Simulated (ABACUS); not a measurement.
MnRh:

```xyz
2
Lattice="3.0440 0.0000 0.0000 0.0000 3.0440 0.0000 0.0000 0.0000 3.0440" Properties=species:S:1:pos:R:3 pbc="T T T"
Rh    1.5220    1.5220    1.5220
Mn    0.0000    0.0000    0.0000
```

Below is the output of ABACUS 3.10.1 for this cell. Logs are shortened: lines on timing, memory, paths and dates and some standing lists are left out, and cuts for length are marked.

```text
ABACUS v3.10.1

               Atomic-orbital Based Ab-initio Computation at UStc

 ------------------------------------------------------------------------------------

 READING GENERAL INFORMATION
                           global_out_dir = OUT.MnRh/
                           global_in_card = INPUT
                               pseudo_dir = ./
                              orbital_dir = ./
                                    DSIZE = 4
                                    GSIZE = 1

 READING UNITCELL INFORMATION
                                    ntype = 2
                  lattice constant (Bohr) = 1.88973
              lattice constant (Angstrom) = 1

 READING ATOM TYPE 1
                               atom label = Rh
                      L=0, number of zeta = 3
                      L=1, number of zeta = 2
                      L=2, number of zeta = 2
                      L=3, number of zeta = 1
             number of atom for this type = 1
               magnetization of element 1 = 0.6

 READING ATOM TYPE 2
                               atom label = Mn
                      L=0, number of zeta = 3
                      L=1, number of zeta = 2
                      L=2, number of zeta = 2
                      L=3, number of zeta = 1
             number of atom for this type = 1
               magnetization of element 2 = -4

                        TOTAL ATOM NUMBER = 2
DIRECT COORDINATES
    atom                   x                   y                   z     mag                  vx                  vy                  vz
taud_Rh1            0.5000000000        0.5000000000        0.5000000000  0.6000        0.0000000000        0.0000000000        0.0000000000
taud_Mn1            0.0000000000        0.0000000000        0.0000000000 -4.0000        0.0000000000        0.0000000000        0.0000000000

                          Volume (Bohr^3) = 190.34
                             Volume (A^3) = 28.2055

 Lattice vectors: (Cartesian coordinate: in unit of a_0)
               +3.044                  +0                  +0
                   +0              +3.044                  +0
                   +0                  +0              +3.044
 Reciprocal vectors: (Cartesian coordinate: in unit of 2 pi/a_0)
            +0.328515                  -0                  +0
                   -0           +0.328515                  -0
                   +0                  -0           +0.328515
 The esolver type has been set to : ksdft_lcao

[... 195 lines left out ...]
atom_type=1  L=2  chi=0    U=8eV
Local occupation matrices
atoms  0
L  2
zeta  0
eigenvalues  0
  0.49035078  0.80986428  0.80986428  0.49035078  0.80986428  3.41029440
eigenvalues  1
  0.81204929  0.83803335  0.83803335  0.81204929  0.83803335  4.13819863
atomic mag: 0 -0.72790423
atoms  1
L  2
zeta  0
eigenvalues  0
  0.03462466  0.04931533  0.04931533  0.03462466  0.04931533  0.21719531
eigenvalues  1
  0.95305061  0.94267990  0.94267990  0.95305061  0.94267990  4.73414092
atomic mag: 1 -4.51694561
//=======================================================//
[... levels at 432 k points of this process ...]

          total magnetism (Bohr mag/cell) = -5.102830
       absolute magnetism (Bohr mag/cell) = 5.217900
                        nelec for spin up = 13.448585
                      nelec for spin down = 18.551415

 Density error is 0.000000000000
----------------------------------------------------------
     Energy           Rydberg                 eV
----------------------------------------------------------
 E_KohnSham     -451.4364950154      -6142.1086173587
 E_KS(sigma->0) -451.4361760928      -6142.1042781939
 E_Harris       -451.4364950154      -6142.1086173587
 E_band         -24.8375774710       -337.9325781225
 E_one_elec     -150.3310804054      -2045.3592800101
 E_Hartree      94.8629806735        1290.6770664234
 E_xc           -74.3888364910       -1012.1120438678
 E_Ewald        -324.6266196007      -4416.7717490482
 E_entropy(-TS) -0.0006378452        -0.0086783296
 E_descf        0.0000000000         0.0000000000
 E_exx          0.0000000000         0.0000000000
 E_Fermi        1.3049213103         17.7543652622
----------------------------------------------------------

 charge density convergence is achieved
 final etot is -6142.10861735868 eV
 EFERMI = 17.75436526217 eV

 STATE ENERGY(eV) AND OCCUPATIONS    NSPIN == 2
SPIN UP :
 1/216 kpoint (Cartesian) = 0.00000 0.00000 0.00000 (798 pws)
       1     -57.769170       0.004630
       2     -57.493542       0.004630
       3     -26.890526       0.004630
       4     -26.890526       0.004630
       5     -26.890526       0.004630
       6     -25.523206       0.004630
[... 176 lines left out ...]
      28      39.655756       0.000000
      29      43.846534       0.000000

[... levels at 426 further k points ...]

 --------------------------------------------
 !FINAL_ETOT_IS -6142.1086173586782024 eV
 --------------------------------------------

 OUTPUT DOS FILE IN: OUT.MnRh/DOS1
                    min state energy (eV) = -62.5130385653798157
                    max state energy (eV) = 51.4482795370288244
               delta energy interval (eV) = 0.0200000000000000
                          number of bands = 29
                        sum up the states = 29.0000000000000817

 OUTPUT DOS FILE IN: OUT.MnRh/DOS2
                    min state energy (eV) = -62.5130385653798157
                    max state energy (eV) = 51.4482795370288244
               delta energy interval (eV) = 0.0200000000000000
                          number of bands = 29
                        sum up the states = 29.0000000000001030
 Fermi energy (spin = 1) is 0.0000000000000000 Rydberg
 Fermi energy (spin = 2) is 0.0000000000000000 Rydberg
```

**Question.** Write the input and the command behind it.

**Answer.** Projected density of states with LDA+U, collinear spin, antiferromagnetic start. The files as run (others can give the same):

INPUT
```
INPUT_PARAMETERS
suffix              MnRh
calculation         nscf
basis_type          lcao
pseudo_dir          ./
orbital_dir         ./
symmetry            -1
dft_functional      pz
ecutwfc             100.0
pseudo_rcut         7
nspin               2
nbands              29
ks_solver           genelpa
smearing_method     fd
smearing_sigma      0.00367493
scf_thr             1e-06
scf_nmax            120
mixing_type         broyden
mixing_beta         0.2
dft_plus_u          1
orbital_corr        2 2
hubbard_u           8 8
mixing_restart      0.0005
mixing_dmr          1
init_chg            file
out_dos             2
dos_sigma           0.15
dos_edelta_ev       0.02
```

STRU
```
ATOMIC_SPECIES
Rh 102.9055 Rh.upf
Mn 54.9380 Mn.upf

NUMERICAL_ORBITAL
Rh_confined-atom_7au_3s2p2d1f.orb
Mn_confined-atom_7au_3s2p2d1f.orb

LATTICE_CONSTANT
1.8897261246

LATTICE_VECTORS
3.0440000000 0.0000000000 0.0000000000
0.0000000000 3.0440000000 0.0000000000
0.0000000000 0.0000000000 3.0440000000

ATOMIC_POSITIONS
Direct

Rh
0.0
1
0.5000000000 0.5000000000 0.5000000000 1 1 1 mag 0.6

Mn
0.0
1
0.0000000000 0.0000000000 0.0000000000 1 1 1 mag -4
```

KPT
```
K_POINTS
0
Gamma
6 6 6 0 0 0
```

Potentials or basis: PseudoDojo NC SR 0.4.1 LDA standard, DZP LCAO (the cutoffs set its grid).
Run with:
```bash
$ OMP_NUM_THREADS=1 mpirun -np 4 abacus > log
```

Caveat: the atomic orbitals were generated for these runs and aren't a published set; the density is read from an earlier self-consistent run, whose mesh may be coarse; the basis of atomic orbitals isn't converged, which shifts pressures, moduli and gaps; the U is typed as a test and isn't derived for this compound.

The ABACUS run behind this (2 atoms in its input, one SCF iteration) took 12 s of wall time on 4 MPI ranks of Intel Xeon Platinum 8375C (Ice Lake). The host was shared with other jobs.
